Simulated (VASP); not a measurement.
# Li2O (Fm-3m) in VASP: single point with PBEsol

Aim: the single point of Li2O with PBEsol.

Program: VASP 6.6.1. These are calculated values, not measurements. Logs are shortened: lines on timing, memory, paths and dates and some standing lists are left out, and cuts for length are marked.

### 1 Starting point

The structure is cubic, space group Fm-3m (No. 225). The conventional cell has a = 4.580 Å, b = 4.580 Å, c = 4.580 Å, α = 90.00°, β = 90.00°, γ = 90.00°. Li (site symmetry -43m) has 4 O at 1.98 Å as nearest neighbours. Around O (site symmetry m-3m) lie 8 Li at 1.98 Å.

The cell comes from a database or a generator and needn't be the stable form of this composition.

### 2 Single point, PBEsol

INCAR reads:

```
SYSTEM = Li2O
ALGO = Normal
EDIFF = 1E-6
ENCUT = 520
GGA = PS
ISIF = 2
ISMEAR = 0
LASPH = .True.
LCHARG = .False.
LREAL = Auto
LWAVE = .False.
NBANDS = 66
NELM = 60
PREC = Accurate
SIGMA = 0.01
```

KPOINTS reads:

```
k-points
0
Gamma
  3 3 3
  0 0 0
```

POSCAR reads:

```
Li2O
1.0
    0.0000000000      4.5799670800      4.5799670800
    4.5799670800      0.0000000000      4.5799670800
    4.5799670800      4.5799670800      0.0000000000
Li O
16 8
Direct
    0.3750000000      0.3750000000      0.3750000000
    0.1250000000      0.1250000000      0.1250000000
    0.3750000000      0.3750000000      0.8750000000
    0.1250000000      0.1250000000      0.6250000000
    0.3750000000      0.8750000000      0.3750000000
    0.1250000000      0.6250000000      0.1250000000
    0.3750000000      0.8750000000      0.8750000000
    0.1250000000      0.6250000000      0.6250000000
    0.8750000000      0.3750000000      0.3750000000
    0.6250000000      0.1250000000      0.1250000000
    0.8750000000      0.3750000000      0.8750000000
    0.6250000000      0.1250000000      0.6250000000
    0.8750000000      0.8750000000      0.3750000000
    0.6250000000      0.6250000000      0.1250000000
    0.8750000000      0.8750000000      0.8750000000
    0.6250000000      0.6250000000      0.6250000000
    0.0000000000      0.0000000000      0.0000000000
    0.0000000000      0.0000000000      0.5000000000
    0.0000000000      0.5000000000      0.0000000000
    0.0000000000      0.5000000000      0.5000000000
    0.5000000000      0.0000000000      0.0000000000
    0.5000000000      0.0000000000      0.5000000000
    0.5000000000      0.5000000000      0.0000000000
    0.5000000000      0.5000000000      0.5000000000
```

Potentials or basis: VASP PAW PBE potentials, release 64 (Li_sv, O).

The run is started by

```bash
$ cat potpaw_PBE.64/Li_sv/POTCAR potpaw_PBE.64/O/POTCAR > POTCAR
$ mpirun -np 1 vasp_std > vasp.out
```

OUTCAR:

```text
SYSTEM = Li2O
   EDIFF = 1E-6
   ENCUT = 520
   GGA = PS
   ISIF = 2
   ISMEAR = 0
   LASPH = .True.
   LREAL = Auto
   NELM = 60
   PREC = Accurate

 ion  position               nearest neighbor table
   1  0.375  0.375  0.375-  24 1.98  22 1.98  23 1.98  20 1.98  12 2.29  14 2.29   4 2.29   6 2.29
                             8 2.29  10 2.29
   2  0.125  0.125  0.125-  17 1.98  18 1.98  19 1.98  21 1.98  11 2.29  13 2.29   3 2.29   5 2.29
                             7 2.29   9 2.29
   3  0.375  0.375  0.875-  23 1.98  21 1.98  19 1.98  24 1.98  12 2.29  16 2.29   2 2.29   6 2.29
                             8 2.29  10 2.29
   4  0.125  0.125  0.625-  18 1.98  17 1.98  20 1.98  22 1.98  11 2.29  15 2.29   1 2.29   5 2.29
                             7 2.29   9 2.29
   5  0.375  0.875  0.375-  22 1.98  21 1.98  18 1.98  24 1.98  14 2.29  16 2.29   2 2.29   4 2.29
                             8 2.29  10 2.29
   6  0.125  0.625  0.125-  19 1.98  17 1.98  20 1.98  23 1.98  13 2.29  15 2.29   1 2.29   3 2.29
                             7 2.29   9 2.29
   7  0.375  0.875  0.875-  21 1.98  17 1.98  22 1.98  23 1.98  14 2.29  16 2.29   2 2.29   4 2.29
                             6 2.29  12 2.29
   8  0.125  0.625  0.625-  20 1.98  19 1.98  18 1.98  24 1.98  13 2.29  15 2.29   1 2.29   3 2.29
                             5 2.29  11 2.29
   9  0.875  0.375  0.375-  20 1.98  19 1.98  18 1.98  24 1.98  14 2.29  16 2.29   2 2.29   4 2.29
[... 36 lines left out ...]
 A1 = (   0.0000000000,   4.5799670800,   4.5799670800)
 A2 = (   4.5799670800,   0.0000000000,   4.5799670800)
 A3 = (   4.5799670800,   4.5799670800,   0.0000000000)

Analysis of symmetry for initial positions (statically):
=====================================================================
 Subroutine PRICEL returns following result:

  LATTYP: Found a face centered cubic cell.
 ALAT       =     4.5799670800

  Lattice vectors:

 A1 = (   0.0000000000,   2.2899835400,   2.2899835400)
 A2 = (   2.2899835400,   0.0000000000,   2.2899835400)
 A3 = (   2.2899835400,   2.2899835400,   0.0000000000)

   8 primitive cells build up your supercell.

 Routine SETGRP: Setting up the symmetry group for a
 face centered cubic supercell.

 Subroutine GETGRP returns: Found 48 space group operations
 (whereof 48 operations were pure point group operations)
 out of a pool of 48 trial point group operations.

The static configuration has the point symmetry O_h .

Analysis of symmetry for dynamics (positions and initial velocities):
=====================================================================
 Subroutine PRICEL returns following result:
[... 108 lines left out ...]
   POTIM  = 0.5000    time-step for ionic-motion
   TEBEG  =    0.0;   TEEND  =   0.0 temperature during run
   PSTRESS=    0.0 pullay stress
   NELECT =      96.0000    total number of electrons
   NUPDOWN=      -1.0000    fix difference up-down
   EMIN   =  10.00;   EMAX   =-10.00  energy-range for DOS
   EFERMI =   0.00;   METHOD = LEGACY
   ISMEAR =     0;   SIGMA  =   0.01  broadening in eV -4-tet -1-fermi 0-gaus
   EFERMI_NEDOS =   21; number of points for ismear=-14 and -15
   IALGO  =     38    algorithm
   IMIX   =      4    mixing-type and parameters
     AMIX     =   0.40;   BMIX     =  1.00
     AMIX_MAG =   1.60;   BMIX_MAG =  1.00
  volume/ion in A,a.u.               =       8.01        54.03
  Fermi-wavevector in a.u.,A,eV,Ry     =   1.299051  2.454851 22.960289  1.687534
  Thomas-Fermi vector in A             =   2.430340
   LORBIT       =      0    0 simple, 1 ext, 2 COOP (PROOUT), +10 PAW based schemes
   GGA     = PS    functional components
   LHFCALC =     F    Hartree Fock is set to
   AEXX    =    0.0000 exact exchange contribution
   IVDW    =     0    specifies the selected vdW correction
   LEPSILON=     F    determine dielectric tensor
   LRPA    =     F    only Hartree local field effects (RPA)
 non-spin polarized calculation
 Gauss-broadening in eV      SIGMA  =   0.01
  energy-cutoff  :      520.00
  volume of cell :      192.14
 maximum number of plane-waves:      5188
   NGX = 25   NGY = 25   NGZ = 25

 number of electron      95.9999880 magnetization

 Free energy of the ion-electron system (eV)
  ---------------------------------------------------
  ext. energy  EPLUGINS =         0.00000000
  ---------------------------------------------------
  free energy    TOTEN  =      -117.95967916 eV

  energy without entropy =     -117.95967916  energy(sigma->0) =     -117.95967916

 E-fermi :   1.5531     XC(G=0): -10.0323

 val. band max:        1.3667122981   @ k =   0.0000   0.0000   0.0000
 cond. band min:       6.2299881551   @ k =   0.0000   0.0000   0.0000
 fundamental gap:      4.8632758569
 Fermi energy:         1.5531082654

 k-point     1 :       0.0000    0.0000    0.0000
  band No.  band energies     occupation
      1     -40.8677      2.00000
      2     -40.7166      2.00000
      3     -40.7166      2.00000
      4     -40.7166      2.00000
      5     -40.6617      2.00000
      6     -40.6617      2.00000
[... 241 lines left out ...]
     59      12.2825      0.00000
     60      12.5048      0.00000
 [bands above 60 left out]

------------------------ aborting loop because EDIFF is reached ----------------------------------------

  FORCE on cell =-STRESS in cart. coord.  units (eV):
  Direction    XX          YY          ZZ          XY          YZ          ZX
  --------------------------------------------------------------------------------------
  -------------------------------------------------------------------------------------
  Total        0.3056241      0.3056241      0.3056241      0.0000000      0.0000000      0.0000000
  in kB        2.5484794      2.5484794      2.5484794      0.0000000      0.0000000      0.0000000
  external PRESSURE =       2.5484794 kB  Pullay stress =       0.0000000 kB

 VOLUME and BASIS-vectors are now :
 -----------------------------------------------------------------------------
  energy-cutoff  :      520.00
  volume of cell :      192.14
      direct lattice vectors                 reciprocal lattice vectors
     0.000000000  4.579967080  4.579967080    -0.109171090  0.109171090  0.109171090
     4.579967080  0.000000000  4.579967080     0.109171090 -0.109171090  0.109171090
     4.579967080  4.579967080  0.000000000     0.109171090  0.109171090 -0.109171090

 POSITION                                       TOTAL-FORCE (eV/Angst)
 -----------------------------------------------------------------------------------
      3.43498      3.43498      3.43498         0.000000     -0.000000      0.000000
      1.14499      1.14499      1.14499        -0.000000     -0.000000     -0.000000
      5.72496      5.72496      3.43498         0.000000      0.000000      0.000000
      3.43498      3.43498      1.14499        -0.000000      0.000000     -0.000000
      5.72496      3.43498      5.72496         0.000000      0.000000      0.000000
      3.43498      1.14499      3.43498        -0.000000      0.000000     -0.000000
[... 16 lines left out ...]
      2.28998      2.28998      4.57997        -0.000000     -0.000000     -0.000000
      4.57997      4.57997      4.57997        -0.000000     -0.000000     -0.000000
 -----------------------------------------------------------------------------------
    total drift:                                0.000000      0.000000      0.000000

  FREE ENERGIE OF THE ION-ELECTRON SYSTEM (eV)
  ---------------------------------------------------
  free  energy   TOTEN  =      -117.9596791608 eV

  energy  without entropy=     -117.9596791608  energy(sigma->0) =     -117.95967916
```

OSZICAR:

```text
N       E                     dE             d eps       ncg     rms          rms(c)
DAV:   1     0.902683178417E+03    0.90268E+03   -0.43303E+04   528   0.167E+03
DAV:   2    -0.108849841835E+02   -0.91357E+03   -0.83841E+03   592   0.463E+02
DAV:   3    -0.116463709541E+03   -0.10558E+03   -0.10483E+03   778   0.131E+02
DAV:   4    -0.129672048931E+03   -0.13208E+02   -0.13088E+02   822   0.439E+01
DAV:   5    -0.130897495172E+03   -0.12254E+01   -0.12250E+01   744   0.100E+01    0.199E+01
DAV:   6    -0.117758502129E+03    0.13139E+02   -0.53755E+01   648   0.231E+01    0.747E+00
DAV:   7    -0.118031953288E+03   -0.27345E+00   -0.70842E+00   782   0.691E+00    0.475E+00
DAV:   8    -0.117972583374E+03    0.59370E-01   -0.82094E-01   640   0.399E+00    0.116E+00
DAV:   9    -0.117954930083E+03    0.17653E-01   -0.15271E-01   668   0.120E+00    0.254E-01
DAV:  10    -0.117959571684E+03   -0.46416E-02   -0.24328E-02   766   0.428E-01    0.119E-01
DAV:  11    -0.117959751976E+03   -0.18029E-03   -0.88426E-04   840   0.103E-01    0.751E-02
DAV:  12    -0.117959680779E+03    0.71197E-04   -0.46517E-04   740   0.759E-02    0.198E-02
DAV:  13    -0.117959674997E+03    0.57824E-05   -0.78025E-05   648   0.300E-02    0.114E-02
DAV:  14    -0.117959677826E+03   -0.28293E-05   -0.63393E-06   634   0.694E-03    0.683E-03
DAV:  15    -0.117959678894E+03   -0.10679E-05   -0.13266E-06   386   0.479E-03    0.159E-03
DAV:  16    -0.117959679161E+03   -0.26686E-06   -0.31196E-07   378   0.245E-03
   1 F= -.11795968E+03 E0= -.11795968E+03  d E =-.809505-154
```

It took 3.3 min on 1 thread of AMD EPYC 7R43 (Zen 3), shared host; peak memory 0.27 GiB.

What came out:

- Free energy: -117.9597 eV
- Band gap on the k mesh: 4.86 eV

Caveat: the cutoff is under 1.25 times the usual one of these potentials, so pressure, stress and relaxed cells hold a basis-set (Pulay) error; the PAW data sets were made with another functional, which shifts forces and pressure a little.
